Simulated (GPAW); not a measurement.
# HfTe2 (P-3m1) in GPAW: further runs

The runs below take HfTe2 through band structure, with PBEsol, SOGGA, r2SCAN.

All numbers are computed with GPAW 26.7.0; they aren't measurements. Logs are shortened: lines on timing, memory, paths and dates and some standing lists are left out, and cuts for length are marked. The log counts tension as positive stress, the text compression.

### 1 The crystal as given

It takes space group P-3m1 (No. 164, trigonal). Conventional cell: a = 3.992 Å, b = 3.992 Å, c = 7.032 Å, α = 90.00°, β = 90.00°, γ = 120.00°. Hf (site symmetry -3m) is surrounded by 6 Te at 2.89 Å. Te (site symmetry 3m) has 3 Hf at 2.89 Å as nearest neighbours.

The cell is a database's computed one.

### 2 Band structure, PBEsol

Input file run.py:

```python
from ase import Atoms
from ase.dft.bandgap import bandgap
from ase.io import write
from ase.units import GPa
from gpaw import GPAW, PW, setup_paths

setup_paths.insert(0, '.')

atoms = Atoms(['Hf', 'Te', 'Te'],
              cell=[[3.9924001523, 0.0, 0.0],
                    [-1.9962000762, 3.457519954, 0.0],
                    [0.0, 0.0, 7.03236271]],
              scaled_positions=[[0.0, 0.0, 0.0],
                                [0.6666666667, 0.3333333333, 0.75269935],
                                [0.3333333333, 0.6666666667, 0.24730065]],
              pbc=True)

calc = GPAW(mode=PW(600),
            xc='PBEsol',
            kpts={'size': (8, 8, 4), 'gamma': True},
            occupations={'name': 'fermi-dirac', 'width': 0.05},
            nbands=24,
            convergence={'density': 1e-05, 'energy': 1e-05},
            maxiter=150,
            txt='gpaw.txt')
atoms.calc = calc
energy = atoms.get_potential_energy()
forces = atoms.get_forces()
stress = atoms.get_stress()
calc.write('gs.gpw')
write('result.traj', atoms)
print(f'Energy: {energy:.6f} eV')
print('Forces (eV/A):')
print(forces.round(4))
print('Stress (GPa):', (stress / GPa).round(3))
print('Fermi level:', round(calc.get_fermi_level(), 4), 'eV')
print(f'Gap: {bandgap(calc)[0]:.4f} eV, direct: {bandgap(calc, direct=True)[0]:.4f} eV')

path = atoms.cell.bandpath('GMKGALHA,LM,KH', npoints=100, eps=1e-4)
bs_calc = calc.fixed_density(kpts=path, symmetry='off', nbands=41,
                             convergence={'bands': 'CBM+6.0', 'eigenstates': 1e-6}, txt='bands.txt')
bs = bs_calc.band_structure()
bs.write('bs.json')
print(f'Gap on the path: {bandgap(bs_calc)[0]:.4f} eV')
```

Potentials or basis: PAW data sets generated in the run's folder for this functional, pw.

Command:

```
$ gpaw-setup -f PBEsol Hf Te
$ OMP_NUM_THREADS=1 python run.py
```

gpaw.txt:

```text
__  _  _
 | _ |_)|_||  |
 |__||  | ||/\| - 26.7.0

Input parameters:
  mode=PW(ecut=600.0),
  convergence={'density': 1e-05, 'energy': 1e-05},
  kpts=MonkhorstPack(size=(8, 8, 4), gamma=True),
  maxiter=150,
  nbands=24,
  occupations=Occupations(name='fermi-dirac', width=0.05),
  xc=XC(name='PBEsol')

Diagonalizing LCAO Hamiltonian
Converting LCAO to pw mode

             Te

         Te

       Hf

Atoms  # Å, Bohr magnetons
|   | symbol |         x |        y |        z |    initial magnetic moments |
|---|--------|-----------|----------|----------|-----------------------------|
| 0 |     Hf |  0.000000 | 0.000000 | 0.000000 | ( 0.0000,  0.0000,  0.0000) |
| 1 |     Te |  1.996200 | 1.152507 | 5.293255 | ( 0.0000,  0.0000,  0.0000) |
| 2 |     Te | -0.000000 | 2.305013 | 1.739108 | ( 0.0000,  0.0000,  0.0000) |

Unit cell  # Å
| periodic |         x |        y |        z |  lengths |     angles |
|----------|-----------|----------|----------|----------|------------|
|      yes |  3.992400 | 0.000000 | 0.000000 | 3.992400 |  90.000000 |
|      yes | -1.996200 | 3.457520 | 0.000000 | 3.992400 |  90.000000 |
|      yes |  0.000000 | 0.000000 | 7.032363 | 7.032363 | 120.000000 |

Number of symmetries: 12
Symmetry operations  # r_c * U_cc + t_c -> r_c
|    | kind |            matrix            |
|----|------|------------------------------|
|  0 |  σ   |  1, 1, 0,  0,-1, 0,  0, 0, 1 |
|  1 |  S6  |  1, 1, 0, -1, 0, 0,  0, 0,-1 |
|  2 |  E   |  1, 0, 0,  0, 1, 0,  0, 0, 1 |
|  3 |  C2  |  1, 0, 0, -1,-1, 0,  0, 0,-1 |
|  4 |  C2  |  0, 1, 0,  1, 0, 0,  0, 0,-1 |
|  5 |  C3  |  0, 1, 0, -1,-1, 0,  0, 0, 1 |
|  6 |  S6  |  0,-1, 0,  1, 1, 0,  0, 0,-1 |
|  7 |  σ   |  0,-1, 0, -1, 0, 0,  0, 0, 1 |
|  8 |  σ   | -1, 0, 0,  1, 1, 0,  0, 0, 1 |
|  9 |  i   | -1, 0, 0,  0,-1, 0,  0, 0,-1 |
| 10 |  C3  | -1,-1, 0,  1, 0, 0,  0, 0, 1 |
| 11 |  C2  | -1,-1, 0,  0, 1, 0,  0, 0,-1 |

BZ-sampling:
  Number of BZ points: 256
  Number of IBZ points: 35

  Monkhorst-Pack size: [8, 8, 4]
  Monkhorst-Pack shift: [0.0625, 0.0625, 0.125]

K-points  # in reciprocal-cell coordinates
|     |                                coordinates |     weight |
|-----|--------------------------------------------|------------|
|   0 | (  0.00000000,   0.00000000,   0.00000000) | 0.00390625 |
|   1 | (  0.00000000,   0.00000000,   0.25000000) | 0.00781250 |
|   2 | (  0.00000000,   0.00000000,   0.50000000) | 0.00390625 |
|   3 | (  0.12500000,   0.00000000,  -0.25000000) | 0.02343750 |
|   4 | (  0.12500000,   0.00000000,   0.00000000) | 0.02343750 |
|   5 | (  0.12500000,   0.00000000,   0.25000000) | 0.02343750 |
|   6 | (  0.12500000,   0.00000000,   0.50000000) | 0.02343750 |
|   7 | (  0.25000000,  -0.12500000,   0.00000000) | 0.02343750 |
|   8 | (  0.25000000,  -0.12500000,   0.25000000) | 0.04687500 |
|   9 | (  0.25000000,  -0.12500000,   0.50000000) | 0.02343750 |
| ... |                                            |            |
|  34 | (  0.50000000,   0.50000000,   0.50000000) | 0.01171875 |

Plane wave coefficients: 3258
Cutoff: 600.0 eV

Spin-components: 1 (collinear spins)
Bands:           24
Projectors:      16
Spin-degeneracy: 2
Datatype:        complex128

Parallelization:
  kpt:    1
  domain: 1
  band:   1

Density:
  Valence electrons: 24.0
  Components: 1
  Grid points: [24 24 40]
  Charge: 0.0  # |e|

Potential:
  Grid points: [24 24 40]

species:
  Hf:
    name:    Hafnium
    Z:       72.0
    valence: 12
    core:    60
    charge:  0.0  # [|e|]
    compensation charges:
      type: gauss
      rc: 0.41  # [Å]
      lmax: 2
    cutoffs:
      filter: 2.36  # [Å]
      core: 4.02  # [Å]
    projectors
    | kind |    occ | energy [eV] | rcut [Å] |
    |------|--------|-------------|----------|
    |   5s |  2.000 |     -66.855 |    1.397 |
    |   6s |  2.000 |      -5.120 |    1.397 |
    |   5p |  6.000 |     -35.615 |    1.307 |
    |   6p |  0.000 |      -1.375 |    1.307 |
    |   5d |  2.000 |      -2.724 |    1.334 |
    |    d |        |      24.487 |    1.334 |

    Using partial waves for Hf as LCAO basis

  Te:
    name:    Tellurium
    Z:       52.0
    valence: 6
    core:    46
    charge:  0.0  # [|e|]
    compensation charges:
      type: gauss
      rc: 0.36  # [Å]
      lmax: 2
    cutoffs:
      filter: 2.09  # [Å]
      core: 3.17  # [Å]
    projectors
    | kind |    occ | energy [eV] | rcut [Å] |
    |------|--------|-------------|----------|
    |   5s |  2.000 |     -15.132 |    1.180 |
    |   5p |  4.000 |      -5.970 |    1.196 |
    |    s |        |      12.080 |    1.180 |
    |    p |        |      21.241 |    1.196 |
    |    d |        |       0.000 |    1.238 |

    Using partial waves for Te as LCAO basis

Reference energy: -779186.192474  # eV

eigensolver:
  PPCG
  Converge bands: occupied
  niter=2

density mixing:
  MSR1-Mixer
  Pratt-step length: 0.05
  Maximum mixing coefficient: 0.75
  Old densities: 10
  SVD Regularization: 0.005
  Good broyden scale: 1.0
  Trust region scale: 1.0
  Backstep threshold: 4.0
  History deletion threshold: 6.0
  Fourier metric: weight=20.0, sigma=0.015

occupation numbers:
  Fermi-Dirac:
    width: 0.0500  # eV

poisson solver:
  ecut: 4800.0  # eV

xc functional:
  name: PBEsol with 2 nearest neighbor stencil

convergence criteria:
- Maximum integral of absolute [dens]ity change: 1e-05 electrons / valence electron
- Maximum [total energy] change in last 3 cyles: 1e-05 eV / valence electron
- Maximum integral of absolute [eigenst]ate change: 4e-08 eV^2 / valence electron
maximum number of iterations: 150

SCF iterations
|iter     | |      energy | eigst |  dens |
|---------|-|-------------|-------|-------|
|iter:   1| |  -17.902753 | -0.24 |       |
|iter:   2| |  -17.838199 | -2.24 | -1.16 |
|iter:   3| |  -17.653385 | -1.93 | -1.20 |
|iter:   4| |  -17.642997 | -2.76 | -1.60 |
|iter:   5| |  -17.641775 | -3.79 | -1.94 |
|iter:   6| |  -17.640079 | -4.10 | -2.21 |
|iter:   7| |  -17.640083 | -5.54 | -3.17 |
|iter:   8| |  -17.640084c| -6.87 | -3.89 |
|iter:   9| |  -17.640085c| -8.09c| -4.43 |
|iter:  10| |  -17.640085c| -8.71c| -5.27c|

Converged in 10 steps
Energy contributions relative to reference atoms: (reference = -779186.192474)

Energy contributions:
  Kinetic:          19.091481
  Coulomb:         -20.982410
  Zero:             -0.163444
  External:          0.000000
  Xc:              -15.582664
  Entropy:          -0.006097
  Spinorbit:         0.000000
  ----------------------------
  Free energy:     -17.643133
  Extrapolated:    -17.640085

dipole moment: (-7.254345, -12.564895, -25.556149)  # |e|*Ang

Fermi level: 5.606
Eigenvalues  # (at kpt = [0.000, 0.000, 0.000])
| band index |      eig [eV] | occ [0-2] |
|------------|---------------|-----------|
|          0 |       -57.199 |     2.000 |
|        ... |               |           |
|          2 |       -25.980 |     2.000 |
|          3 |       -25.980 |     2.000 |
|          4 |        -6.438 |     2.000 |
|          5 |        -5.162 |     2.000 |
|          6 |         0.679 |     2.000 |
|          7 |         3.435 |     2.000 |
[... 8 lines left out ...]
|         16 |         9.619 |     0.000 |
|         17 |         9.657 |     0.000 |
|        ... |               |           |
|         23 |        16.294 |     0.000 |

No gap
No difference between direct/indirect transitions

Forces  # eV/Ang
|        x |        y |        z |
|----------|----------|----------|
| -0.00000 | -0.00000 |  0.00000 |  # Hf   0
|  0.00000 |  0.00000 |  0.02580 |  # Te   1
|  0.00000 |  0.00000 | -0.02580 |  # Te   2

Stress tensor  # eV/Ang^3
|        x |        y |        z |
|----------|----------|----------|
| 0.016412 | 0.000000 | 0.000000 |
| 0.000000 | 0.016412 | 0.000000 |
| 0.000000 | 0.000000 | 0.007549 |

# Writing to gs.gpw (mode='')
```

Run time: 2.3 min. Hardware: 1 thread of Arm Neoverse V2, shared host; peak memory 0.54 GiB.

What came out:

- Free energy: -17.6431 eV
- Pressure: -2.2 GPa
- Largest force: 0.026 eV/Å
- Band gap along the path: none (metal or under the smearing width)

Forces on the atoms (eV/Å):
```
Hf   0.000  0.000  0.000
Te   0.000  0.000  0.026
Te   0.000  0.000 -0.026
```

Levels at the corners of the path, in eV from the Fermi level:
| point | band 10 | band 11 | band 12 | band 13 | band 14 | band 15 |
| --- | --- | --- | --- | --- | --- | --- |
| Γ | -0.20 | 0.33 | 0.33 | 0.85 | 0.87 | 0.87 |
| M | -2.32 | -2.18 | -1.26 | 0.11 | 2.31 | 2.32 |
| K | -2.33 | -2.33 | -2.28 | 1.37 | 2.30 | 2.30 |
| Γ | -0.20 | 0.33 | 0.33 | 0.85 | 0.87 | 0.87 |
| A | -2.14 | 0.20 | 0.20 | 0.86 | 0.86 | 1.32 |
| L | -2.31 | -1.31 | -1.03 | -0.08 | 2.31 | 2.33 |
| H | -2.71 | -1.98 | -1.98 | 1.46 | 1.81 | 1.81 |
| A | -2.14 | 0.20 | 0.20 | 0.86 | 0.86 | 1.32 |
| L | -2.31 | -1.31 | -1.03 | -0.08 | 2.31 | 2.33 |
| M | -2.32 | -2.18 | -1.26 | 0.11 | 2.31 | 2.32 |
| K | -2.33 | -2.33 | -2.28 | 1.37 | 2.30 | 2.30 |
| H | -2.71 | -1.98 | -1.98 | 1.46 | 1.81 | 1.81 |

Caveat: spin-orbit coupling is left out, which moves the levels of the heavy elements; this functional lacks dispersion, which binds the layers, so the pressure and a relaxed spacing across them are unreliable.

[end of part 1 of 2]
